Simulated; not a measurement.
# BaTiO3: a point defect seen from the nuclei (Cr on a Ti site), part 2 of 3

How do the nuclei near a point defect see it? The defect is Cr on a Ti site in BaTiO3 (cell charge -1), first unrelaxed. The cell is a supercell built from a deposited structure from the Crystallography Open Database (COD). Planned: a single point, then a relaxation, then a check of ecutwfc.

DFT, PBE, plane-wave PAW, default files, scalar-relativistic, as far as a step names no other. Earlier steps stand in the parts before.

## Step 3: Ions relaxed

input.yaml, as its differences from that of step 2:

```diff
@@ -67 +67,4 @@
   volumetric_format: npy
+relax:
+  f_tol: 0.03
+  max_steps: 40
```

On the command line:

```console
dft run input.yaml --threads 4 --pin off --max-ram 8192MiB --backend cpu --events-out ev --progress --plain --runs-dir out
```

The log of the run:

```text
[... 1 line left out ...]
Warning: RAYON_NUM_THREADS=4 ignored (pool sized by the plan → 4); use --threads N
Ba: output.efg is read without spin–orbit coupling, which moves field gradients at and beside such atoms by some per cent and up to a factor of two; PAW files take it under magnetization.noncollinear and magnetization.spin_orbit
Engine: dft, aarch64-unknown-linux-gnu
Pseudopotentials: kind: paw
Pseudopotential: Ba, paw, valence charge 10, recommended cutoff 420 eV (normal), Ba.paw
Pseudopotential: Cr, paw, valence charge 14, recommended cutoff 420 eV (normal), Cr.paw
Pseudopotential: Ti, paw, valence charge 12, recommended cutoff 420 eV (normal), Ti.paw
Pseudopotential: O, paw, valence charge 6, recommended cutoff 420 eV (normal), O.paw
Functional definition: PBE
  parameter kappa = 0.804
  parameter beta = 0.06672455060314922
  exchange = pbe_x(kappa = kappa, mu = beta*pi^2/3)
  correlation = pbe_c(beta = beta)
Crystal: 40 atoms, lattice volume = 514.307 Å³
Basis set: ecut = 420 eV, 10059 PW (Γ), exchange–correlation on 108×108×108 points (8 copies of the dense FFT grid, shifted against one another)
Bands: 203, of which v1, the nominal top of the filled ones, is band 162 counted from 1 (161 counted from 0)
Symmetry: 48 space group operations
Space group: Pm-3m (ITA 221), of the structure as read, at distance tolerance 8.0e-5 Å
Magnetic group: BNS 221.92 (UNI 1594), of the structure as read, at distance tolerance 8.0e-5 Å
k-points: 4 of 27
Non-local potential: Ba, projectors of the file, l = 0: 3, l = 1: 2, l = 2: 2, l = 3: 2
Non-local potential: Cr, projectors of the file, l = 0: 3, l = 1: 2, l = 2: 3, l = 3: 1
Non-local potential: Ti, projectors of the file, l = 0: 3, l = 1: 2, l = 2: 3, l = 3: 1
Non-local potential: O, projectors of the file, l = 0: 2, l = 1: 2, l = 2: 1
PAW form: soft (Blöchl's): semilocal exchange-correlation on the pseudo side does not see the compensation charge
PAW one-centre angular grid: Ba, 194 points (default); XC on 64 Gauss nodes
PAW one-centre angular grid: Cr, 590 points (default); XC on 64 Gauss nodes
PAW one-centre angular grid: Ti, 590 points (default); XC on 64 Gauss nodes
PAW one-centre angular grid: O, 110 points (default); XC on 64 Gauss nodes
Initial density: superposition of atomic densities (chi_scale 0.1, normalization cell, long waves kept (reshape's long-wave potential 0.01 eV rms))
Starting moments: Σ|m| = 3 μB on 1 of 40 sites
Initial wavefunctions: pseudopotential atomic-orbital guess
Functional: x = pbe(κ = 0.804, μ = 0.2195149727645171), c = pbe(β = 0.06672455060314922)
SCF iter   1: F=—  HF=-82143.066941 eV  |F-HF|=—  |Δ(HF+E_count)|=         —  Δρ=3.00e-2 (↑3.00e-2 ↓2.93e-2)  dr2=2.10e1  dr2_m=1.68e-1  M=3.000 μB ∫|m|=3.285 μB  β_m=0.30  ethr=3.10e-3  ⟨swp⟩=5.2  Hψ=5895  notcnv=0  defer=77
Mixer restart at iter 1: flushing history
preconditioner: auto → Resta (q_TF=auto, 2.525 Å⁻¹)  ε∞=5.9  [insulator: Δε(μ)=0.307 eV  Ē_g=11.549 eV  σ=0.010 eV  W_gap=1.00  n_scr=146 (ndim 8)  ℏωp=25.5 eV  f_vac=0.000  D(μ)=0.00/eV (n_scr^D=0)  ε∞_Penn≈5.9]
spin=Collinear: Resta preconditioning applied to the charge; magnetization (m = ρ↑ − ρ↓) channel mixes plain (no charge-response kernel on spin).
SCF iter   2: F=—  HF=-82140.687231 eV  |F-HF|=—  |Δ(HF+E_count)|=    2.38e0  Δρ=1.90e-2 (↑1.90e-2 ↓1.88e-2)  dr2=8.39e0  dr2_m=1.16e-1  M=3.000 μB ∫|m|=3.254 μB  β_m=0.52  ethr=3.10e-3  ⟨swp⟩=3.0  Hψ=3214  notcnv=0  defer=275
SCF iter   3: F=—  HF=-82139.262502 eV  |F-HF|=—  |Δ(HF+E_count)|=    1.42e0  Δρ=5.82e-3 (↑5.82e-3 ↓5.56e-3)  dr2=8.77e-1  dr2_m=7.32e-3  M=3.000 μB ∫|m|=3.250 μB  β_m=0.59  ethr=2.60e-3  ⟨swp⟩=3.0  Hψ=2491  notcnv=0  defer=274
SCF iter   4: F=—  HF=-82139.179964 eV  |F-HF|=—  |Δ(HF+E_count)|=   8.25e-2  Δρ=3.24e-3 (↑3.24e-3 ↓2.54e-3)  dr2=1.42e-1  dr2_m=2.70e-3  M=3.000 μB ∫|m|=3.237 μB  β_m=0.61  ethr=2.72e-4  ⟨swp⟩=2.9  Hψ=3229  notcnv=0  defer=273
SCF iter   5: F=—  HF=-82139.207824 eV  |F-HF|=—  |Δ(HF+E_count)|=         —  Δρ=1.16e-3 (↑1.16e-3 ↓8.88e-4)  dr2=2.29e-2  dr2_m=3.11e-4  M=3.000 μB ∫|m|=3.242 μB  β_m=0.61  ethr=4.40e-5  ⟨swp⟩=3.0  Hψ=3102  notcnv=0  defer=274
Mixer restart at iter 5: flushing history
SCF iter   6: F=—  HF=-82139.214766 eV  |F-HF|=—  |Δ(HF+E_count)|=   6.94e-3  Δρ=7.00e-4 (↑7.00e-4 ↓6.60e-4)  dr2=7.86e-3  dr2_m=2.50e-4  M=3.000 μB ∫|m|=3.241 μB  β_m=0.62  ethr=7.08e-6  ⟨swp⟩=3.0  Hψ=3077  notcnv=0  defer=277
SCF iter   7: F=—  HF=-82139.207153 eV  |F-HF|=—  |Δ(HF+E_count)|=   7.61e-3  Δρ=5.56e-4 (↑5.56e-4 ↓4.53e-4)  dr2=5.88e-3  dr2_m=4.46e-5  M=3.000 μB ∫|m|=3.241 μB  β_m=0.59  ethr=2.43e-6  ⟨swp⟩=2.1  Hψ=2967  notcnv=0  defer=277
SCF iter   8: F=—  HF=-82139.207457 eV  |F-HF|=—  |Δ(HF+E_count)|=   3.05e-4  Δρ=1.30e-4 (↑1.30e-4 ↓1.02e-4)  dr2=2.52e-4  dr2_m=6.13e-6  M=3.000 μB ∫|m|=3.241 μB  β_m=0.61  ethr=1.82e-6  ⟨swp⟩=2.0  Hψ=2266  notcnv=0  defer=277
SCF iter   9: F=—  HF=-82139.207565 eV  |F-HF|=—  |Δ(HF+E_count)|=   1.07e-4  Δρ=6.66e-5 (↑6.66e-5 ↓5.24e-5)  dr2=7.07e-5  dr2_m=1.18e-6  M=3.000 μB ∫|m|=3.241 μB  β_m=0.69  ethr=7.81e-8  ⟨swp⟩=2.0  Hψ=2917  notcnv=0  defer=277
SCF iter  10: F=—  HF=-82139.207603 eV  |F-HF|=—  |Δ(HF+E_count)|=   3.80e-5  Δρ=3.27e-5 (↑3.27e-5 ↓3.06e-5)  dr2=2.19e-5  dr2_m=4.01e-8  M=3.000 μB ∫|m|=3.241 μB  β_m=0.64  ethr=2.19e-8  ⟨swp⟩=2.0  Hψ=2847  notcnv=0  defer=277
SCF iter  11: F=-82139.207595 eV  HF=-82139.207604 eV  |F-HF|=9.15e-6  |Δ(HF+E_count)|=   1.34e-6  Δρ=3.30e-5 (↑3.30e-5 ↓1.25e-5)  dr2=1.16e-5  dr2_m=7.16e-7  M=3.000 μB ∫|m|=3.241 μB  ethr=6.77e-9  ⟨swp⟩=8.6  Hψ=11357  notcnv=0
SCF 1 converged in 11 iterations: F = -82139.207595 eV  dr2 = 1.16e-5
relax step   1: F+E_penalty+E_count = -82139.20759482 eV  Δ(F+E_penalty+E_count) = +0.000e0 eV  max|allowed force component| = 6.197e-1 eV/Å  Δτ_max = 0.0000 Å  (11 SCF iters, dr2 threshold 2.25e-5 eV, accepted)
[... 17 lines left out ...]
relax step   2: F+E_penalty+E_count = -82138.04388064 eV  Δ(F+E_penalty+E_count) = +1.164e0 eV  max|allowed force component| = 1.170e0 eV/Å  Δτ_max = 0.1950 Å  (10 SCF iters, dr2 threshold 2.40e-5 eV, rejected (line search))
[... 33 lines left out ...]
relax step   4: F+E_penalty+E_count = -82139.32838092 eV  Δ(F+E_penalty+E_count) = -1.577e-2 eV  max|allowed force component| = 1.604e-1 eV/Å  Δτ_max = 0.0082 Å  (9 SCF iters, dr2 threshold 6.35e-6 eV, accepted)
[... 25 lines left out ...]
relax step   6: F+E_penalty+E_count = -82139.33661506 eV  Δ(F+E_penalty+E_count) = -4.840e-4 eV  max|allowed force component| = 5.826e-4 eV/Å  Δτ_max = 0.0016 Å  (9 SCF iters, accepted)
NSCF: frozen V_eff on 4 k-points
[... 1 line left out ...]
SCF converged after 9 iterations
Magnetization: 3.0000 μB (163.0000 up, 160.0000 down)
Absolute magnetization: 3.2514 μB (∫|ρ↑−ρ↓|, with the PAW one-centre terms)
Spin contamination: 0.0236 ħ² per cell (⟨S²⟩ above its minimum at these occupations)
Per-site moments (μB) at R_I (Å): [(0.0008787569000997292, 1.1583860067841518), (0.000878756900099811, 1.1583860067841518), (0.000878756900099598, 1.158386006784152), (0.0008787569000995267, 1.158386006784152), (0.0008787569000996139, 1.158386006784152), (0.0008787569000996884, 1.158386006784152), (0.000878756900099583, 1.158386006784152), (0.0008787569000996592, 1.1583860067841523), (2.257124161565442, 0.837579288029902), (0.03635191229386652, 0.8148957119700981), (0.036351912293866875, 0.8148957119700981), (0.010002614791586172, 0.8222213489974806), (0.036351912293866716, 0.8148957119700981), (0.010002614791586095, 0.8222213489974806), (0.010002614791585792, 0.8222213489974806), (0.00026098750445463964, 0.8252069415102664), (0.0012897672792665988, 0.8148957119700981), (0.0015394374859276387, 0.8222213489974811), (0.0015394374859276027, 0.8222213489974811), (-0.00036483640446794536, 0.8252069415102666), (0.00128976727926688, 0.8148957119700981), (0.001539437485927655, 0.8222213489974806), (0.0015394374859275522, 0.8222213489974806), (-0.0003648364044679723, 0.8252069415102664), (0.001289767279266979, 0.8148957119700981), (0.00153943748592794, 0.8222213489974811), (0.001289767279266685, 0.8148957119700981), (0.0015394374859278043, 0.8222213489974806), (0.001539437485927697, 0.8222213489974811), (-0.0003648364044676408, 0.8252069415102666), (0.0015394374859275526, 0.8222213489974806), (-0.00036483640446766135, 0.8252069415102664), (0.0012897672792670668, 0.8148957119700981), (0.001289767279266335, 0.8148957119700981), (0.001539437485927618, 0.8222213489974811), (0.0015394374859276, 0.8222213489974806), (0.0015394374859277913, 0.8222213489974811), (0.0015394374859278566, 0.8222213489974806), (-0.0003648364044681382, 0.8252069415102666), (-0.00036483640446808804, 0.8252069415102664)]
Free energy (F): -82139.336615 eV
Harris-Foulkes:  -82139.336615 eV  (|F-HF|=1.71e-8)
Internal energy: -82139.336615 eV  (E = F + TS)
E sigma→0 (E₀):  -82139.336615 eV
Fermi energy:    11.755332 eV
--- Per-component energies (eV) ---
[... 15 lines left out ...]
--- Forces (eV/Å), atoms counted from 1 ---
  atom   1  Ba    -0.00015952    -0.00015952    -0.00015952
  atom   2  Ba    -0.00015952    -0.00015952     0.00015952
  atom   3  Ba    -0.00015952     0.00015952    -0.00015952
  atom   4  Ba    -0.00015952     0.00015952     0.00015952
  atom   5  Ba     0.00015952    -0.00015952    -0.00015952
  atom   6  Ba     0.00015952    -0.00015952     0.00015952
[... 34 lines left out ...]
  max |Σ_I F_I| component: 5.06e-18 eV/Å
--- Stress (GPa, compression-positive) ---
       -0.754795       0.000000       0.000000
       -0.000000      -0.754795       0.000000
        0.000000       0.000000      -0.754795
  P = ⅓ Tr σ = -0.7548 GPa (-7.548 kbar)
--- PAW observables at the nuclei: V_zz in 10²¹ V/m², potentials from the cell's mean, atoms counted from 1 ---
  atom   1  Ba V_zz =    -0.293115   η = 0.0000   by run symmetry: allowed   C_q = -1.6726 MHz
            electrostatic potential = -9627.804527 V   contact ρ = 2065458.541532 e/Å³   contact ρ_s (e/Å³): all electrons -0.015155, valence -0.013755
  atom   2  Ba V_zz =    -0.293115   η = 0.0000   by run symmetry: allowed   C_q = -1.6726 MHz
            electrostatic potential = -9627.804527 V   contact ρ = 2065458.541532 e/Å³   contact ρ_s (e/Å³): all electrons -0.015155, valence -0.013755
  atom   3  Ba V_zz =    -0.293115   η = 0.0000   by run symmetry: allowed   C_q = -1.6726 MHz
            electrostatic potential = -9627.804527 V   contact ρ = 2065458.541532 e/Å³   contact ρ_s (e/Å³): all electrons -0.015155, valence -0.013755
  atom   4  Ba V_zz =    -0.293115   η = 0.0000   by run symmetry: allowed   C_q = -1.6726 MHz
            electrostatic potential = -9627.804527 V   contact ρ = 2065458.541532 e/Å³   contact ρ_s (e/Å³): all electrons -0.015155, valence -0.013755
  atom   5  Ba V_zz =    -0.293115   η = 0.0000   by run symmetry: allowed   C_q = -1.6726 MHz
            electrostatic potential = -9627.804527 V   contact ρ = 2065458.541532 e/Å³   contact ρ_s (e/Å³): all electrons -0.015155, valence -0.013755
  atom   6  Ba V_zz =    -0.293115   η = 0.0000   by run symmetry: allowed   C_q = -1.6726 MHz
            electrostatic potential = -9627.804527 V   contact ρ = 2065458.541532 e/Å³   contact ρ_s (e/Å³): all electrons -0.015155, valence -0.013755
  atom   7  Ba V_zz =    -0.293115   η = 0.0000   by run symmetry: allowed   C_q = -1.6726 MHz
            electrostatic potential = -9627.804527 V   contact ρ = 2065458.541532 e/Å³   contact ρ_s (e/Å³): all electrons -0.015155, valence -0.013755
  atom   8  Ba V_zz =    -0.293115   η = 0.0000   by run symmetry: allowed   C_q = -1.6726 MHz
            electrostatic potential = -9627.804527 V   contact ρ = 2065458.541532 e/Å³   contact ρ_s (e/Å³): all electrons -0.015155, valence -0.013755
  atom   9  Cr V_zz =    -0.000000   η = 0.0000   by run symmetry: forbidden   C_q = +0.0000 MHz
            electrostatic potential = -2860.902793 V   contact ρ = 76321.326276 e/Å³   contact ρ_s (e/Å³): all electrons -2.340853, valence +2.680171
  atom  10  Ti V_zz =    -1.785992   η = 0.0000   by run symmetry: allowed   C_q = -10.6667 MHz
            electrostatic potential = -2530.169231 V   contact ρ = 56790.546222 e/Å³   contact ρ_s (e/Å³): all electrons -0.148084, valence -0.048528
  atom  11  Ti V_zz =    -1.785992   η = 0.0000   by run symmetry: allowed   C_q = -10.6667 MHz
            electrostatic potential = -2530.169231 V   contact ρ = 56790.546222 e/Å³   contact ρ_s (e/Å³): all electrons -0.148084, valence -0.048528
  atom  12  Ti V_zz =    +0.788428   η = 0.0000   by run symmetry: allowed   C_q = +4.7088 MHz
            electrostatic potential = -2530.092049 V   contact ρ = 56790.952016 e/Å³   contact ρ_s (e/Å³): all electrons -0.011384, valence +0.015059
  atom  13  Ti V_zz =    -1.785992   η = 0.0000   by run symmetry: allowed   C_q = -10.6667 MHz
            electrostatic potential = -2530.169231 V   contact ρ = 56790.546222 e/Å³   contact ρ_s (e/Å³): all electrons -0.148084, valence -0.048528
  atom  14  Ti V_zz =    +0.788428   η = 0.0000   by run symmetry: allowed   C_q = +4.7088 MHz
            electrostatic potential = -2530.092049 V   contact ρ = 56790.952016 e/Å³   contact ρ_s (e/Å³): all electrons -0.011384, valence +0.015059
  atom  15  Ti V_zz =    +0.788428   η = 0.0000   by run symmetry: allowed   C_q = +4.7088 MHz
            electrostatic potential = -2530.092049 V   contact ρ = 56790.952016 e/Å³   contact ρ_s (e/Å³): all electrons -0.011384, valence +0.015059
  atom  16  Ti V_zz =    -0.000000   η = 0.0000   by run symmetry: forbidden   C_q = -0.0000 MHz
            electrostatic potential = -2530.010255 V   contact ρ = 56790.951127 e/Å³   contact ρ_s (e/Å³): all electrons -0.001431, valence -0.000713
  atom  17  O  V_zz =    +4.689962   η = 0.0000   by run symmetry: allowed   C_q = -2.9008 MHz
            electrostatic potential = -628.087981 V   contact ρ = 2157.268755 e/Å³   contact ρ_s (e/Å³): all electrons -0.068278, valence -0.065054
  atom  18  O  V_zz =    +2.548811   η = 0.2871   by run symmetry: allowed   C_q = -1.5765 MHz
            electrostatic potential = -628.036074 V   contact ρ = 2157.329042 e/Å³   contact ρ_s (e/Å³): all electrons +0.003816, valence +0.005981
  atom  19  O  V_zz =    +2.548811   η = 0.2871   by run symmetry: allowed   C_q = -1.5765 MHz
            electrostatic potential = -628.036074 V   contact ρ = 2157.329042 e/Å³   contact ρ_s (e/Å³): all electrons +0.003816, valence +0.005981
  atom  20  O  V_zz =    +2.570635   η = 0.0000   by run symmetry: allowed   C_q = -1.5900 MHz
            electrostatic potential = -628.003542 V   contact ρ = 2157.392580 e/Å³   contact ρ_s (e/Å³): all electrons -0.000057, valence -0.000649
  atom  21  O  V_zz =    +4.689962   η = 0.0000   by run symmetry: allowed   C_q = -2.9008 MHz
            electrostatic potential = -628.087981 V   contact ρ = 2157.268755 e/Å³   contact ρ_s (e/Å³): all electrons -0.068278, valence -0.065054
  atom  22  O  V_zz =    +2.548811   η = 0.2871   by run symmetry: allowed   C_q = -1.5765 MHz
            electrostatic potential = -628.036074 V   contact ρ = 2157.329042 e/Å³   contact ρ_s (e/Å³): all electrons +0.003816, valence +0.005981
  atom  23  O  V_zz =    +2.548811   η = 0.2871   by run symmetry: allowed   C_q = -1.5765 MHz
            electrostatic potential = -628.036074 V   contact ρ = 2157.329042 e/Å³   contact ρ_s (e/Å³): all electrons +0.003816, valence +0.005981
  atom  24  O  V_zz =    +2.570635   η = 0.0000   by run symmetry: allowed   C_q = -1.5900 MHz
            electrostatic potential = -628.003542 V   contact ρ = 2157.392580 e/Å³   contact ρ_s (e/Å³): all electrons -0.000057, valence -0.000649
  atom  25  O  V_zz =    +4.689962   η = 0.0000   by run symmetry: allowed   C_q = -2.9008 MHz
            electrostatic potential = -628.087981 V   contact ρ = 2157.268755 e/Å³   contact ρ_s (e/Å³): all electrons -0.068278, valence -0.065054
  atom  26  O  V_zz =    +2.548811   η = 0.2871   by run symmetry: allowed   C_q = -1.5765 MHz
            electrostatic potential = -628.036074 V   contact ρ = 2157.329042 e/Å³   contact ρ_s (e/Å³): all electrons +0.003816, valence +0.005981
  atom  27  O  V_zz =    +4.689962   η = 0.0000   by run symmetry: allowed   C_q = -2.9008 MHz
            electrostatic potential = -628.087981 V   contact ρ = 2157.268755 e/Å³   contact ρ_s (e/Å³): all electrons -0.068278, valence -0.065054
  atom  28  O  V_zz =    +2.548811   η = 0.2871   by run symmetry: allowed   C_q = -1.5765 MHz
            electrostatic potential = -628.036074 V   contact ρ = 2157.329042 e/Å³   contact ρ_s (e/Å³): all electrons +0.003816, valence +0.005981
  atom  29  O  V_zz =    +2.548811   η = 0.2871   by run symmetry: allowed   C_q = -1.5765 MHz
            electrostatic potential = -628.036074 V   contact ρ = 2157.329042 e/Å³   contact ρ_s (e/Å³): all electrons +0.003816, valence +0.005981
  atom  30  O  V_zz =    +2.570635   η = 0.0000   by run symmetry: allowed   C_q = -1.5900 MHz
            electrostatic potential = -628.003542 V   contact ρ = 2157.392580 e/Å³   contact ρ_s (e/Å³): all electrons -0.000057, valence -0.000649
  atom  31  O  V_zz =    +2.548811   η = 0.2871   by run symmetry: allowed   C_q = -1.5765 MHz
            electrostatic potential = -628.036074 V   contact ρ = 2157.329042 e/Å³   contact ρ_s (e/Å³): all electrons +0.003816, valence +0.005981
  atom  32  O  V_zz =    +2.570635   η = 0.0000   by run symmetry: allowed   C_q = -1.5900 MHz
            electrostatic potential = -628.003542 V   contact ρ = 2157.392580 e/Å³   contact ρ_s (e/Å³): all electrons -0.000057, valence -0.000649
  atom  33  O  V_zz =    +4.689962   η = 0.0000   by run symmetry: allowed   C_q = -2.9008 MHz
            electrostatic potential = -628.087981 V   contact ρ = 2157.268755 e/Å³   contact ρ_s (e/Å³): all electrons -0.068278, valence -0.065054
  atom  34  O  V_zz =    +4.689962   η = 0.0000   by run symmetry: allowed   C_q = -2.9008 MHz
            electrostatic potential = -628.087981 V   contact ρ = 2157.268755 e/Å³   contact ρ_s (e/Å³): all electrons -0.068278, valence -0.065054
  atom  35  O  V_zz =    +2.548811   η = 0.2871   by run symmetry: allowed   C_q = -1.5765 MHz
            electrostatic potential = -628.036074 V   contact ρ = 2157.329042 e/Å³   contact ρ_s (e/Å³): all electrons +0.003816, valence +0.005981
  atom  36  O  V_zz =    +2.548811   η = 0.2871   by run symmetry: allowed   C_q = -1.5765 MHz
            electrostatic potential = -628.036074 V   contact ρ = 2157.329042 e/Å³   contact ρ_s (e/Å³): all electrons +0.003816, valence +0.005981
  atom  37  O  V_zz =    +2.548811   η = 0.2871   by run symmetry: allowed   C_q = -1.5765 MHz
            electrostatic potential = -628.036074 V   contact ρ = 2157.329042 e/Å³   contact ρ_s (e/Å³): all electrons +0.003816, valence +0.005981
  atom  38  O  V_zz =    +2.548811   η = 0.2871   by run symmetry: allowed   C_q = -1.5765 MHz
            electrostatic potential = -628.036074 V   contact ρ = 2157.329042 e/Å³   contact ρ_s (e/Å³): all electrons +0.003816, valence +0.005981
  atom  39  O  V_zz =    +2.570635   η = 0.0000   by run symmetry: allowed   C_q = -1.5900 MHz
            electrostatic potential = -628.003542 V   contact ρ = 2157.392580 e/Å³   contact ρ_s (e/Å³): all electrons -0.000057, valence -0.000649
  atom  40  O  V_zz =    +2.570635   η = 0.0000   by run symmetry: allowed   C_q = -1.5900 MHz
            electrostatic potential = -628.003542 V   contact ρ = 2157.392580 e/Å³   contact ρ_s (e/Å³): all electrons -0.000057, valence -0.000649
--- Band table (eV; the first three rows and the last of 8) ---
[... 4 lines left out ...]
--- Relaxed structure (6 steps of the walk, 5 accepted, 0 SCFs on fresh bases) ---
  F+E_penalty+E_count = -82139.33661506 eV   max|allowed force component| = 5.826e-4 eV/Å
  atoms:
[... 40 lines left out ...]
--- Löwdin populations: 40 sites ---
  site symbol       q [e]    m [muB]
[... 40 lines left out ...]
  spilling = 0.009330 (of n_electrons = 323.000000)
```

Run time: 3.2 min. Hardware: 4 threads of Arm Neoverse V1, shared host; peak memory 2.7 GiB.

Relaxation path:

```csv
step,energy change (eV),largest force component (eV/Å)
1,0.0000,0.620
2 (rejected),1.1637,1.170
3,-0.1050,0.319
4,-0.1208,0.160
5,-0.1285,0.038
6,-0.1290,0.001
```

Largest displacement: 0.030 Å (atom 1 and its like, Ba); mean 0.014 Å.

The run ends with gap on the mesh 0.75 eV, largest force 0.001 eV/Å, pressure -0.8 GPa, net moment 3.00 μB.

What changed since step 2 (V_zz in 10²¹ V/m²):

```csv
site,atoms,"V_zz, PBE","V_zz, PBE relaxed","η, PBE","η, PBE relaxed","m, PBE (μB)","m, PBE relaxed (μB)"
Cr,9,0.00,0.00,–,–,2.18,2.26
O17,"17, 21, 25, …",4.60,4.69,0.00,0.00,0.00,0.00
Ba,"1, 2, 3, …",-0.65,-0.29,0.00,0.00,0.00,0.00
Ti10,"10, 11, 13",-0.62,-1.79,0.00,0.00,0.05,0.04
O18,"18, 19, 22, …",2.52,2.55,0.32,0.29,0.00,0.00
Ti12,"12, 14, 15",0.62,0.79,0.00,0.00,0.02,0.01
O20,"20, 24, 30, …",2.65,2.57,0.00,0.00,0.00,0.00
Ti16,16,0.00,0.00,–,–,0.00,0.00
```

Site by site (atoms counted from 1):

```
site              atoms  distance from the defect (Å)  V_zz (10²¹ V/m²)     η      C_Q (MHz)  m (μB)   A_iso (MHz)
  Cr                  9                          0.00              0.00     –       0 (⁵³Cr)    2.26   29.3 (⁵³Cr)
 O17  17, 21, 25, 27, …                          2.03              4.69  0.00    -2.90 (¹⁷O)    0.00     2.0 (¹⁷O)
  Ba      1, 2, 3, 4, …                          3.44             -0.29  0.00  -1.67 (¹³⁷Ba)    0.00  -0.4 (¹³⁷Ba)
Ti10         10, 11, 13                          4.01             -1.79  0.00   -10.7 (⁴⁹Ti)    0.04    1.8 (⁴⁷Ti)
 O18  18, 19, 22, 23, …                          4.48              2.55  0.29    -1.58 (¹⁷O)    0.00    -0.1 (¹⁷O)
Ti12         12, 14, 15                          5.67              0.79  0.00    4.71 (⁴⁹Ti)    0.01    0.1 (⁴⁷Ti)
 O20  20, 24, 30, 32, …                          6.01              2.57  0.00    -1.59 (¹⁷O)    0.00     0.0 (¹⁷O)
Ti16                 16                          6.94              0.00     –       0 (⁴⁹Ti)    0.00    0.0 (⁴⁷Ti)
```

Direction of the V_zz axis (Cartesian unit vector):

```
site  atom     x     y     z
  Ba     1  0.58  0.58  0.58
Ti10    10  0.00  0.00  1.00
Ti12    12  1.00  0.00  0.00
 O17    17  1.00  0.00  0.00
 O18    18  1.00  0.00  0.00
 O20    20  1.00  0.00  0.00
```

The sizes of the gradients above 0.15 moved by 15 % in the median, over a factor of two at the site that moves most (small gradients counted from 0.15; Ti10, -0.62 to -1.79).

(Continued in part 3 of 3.)
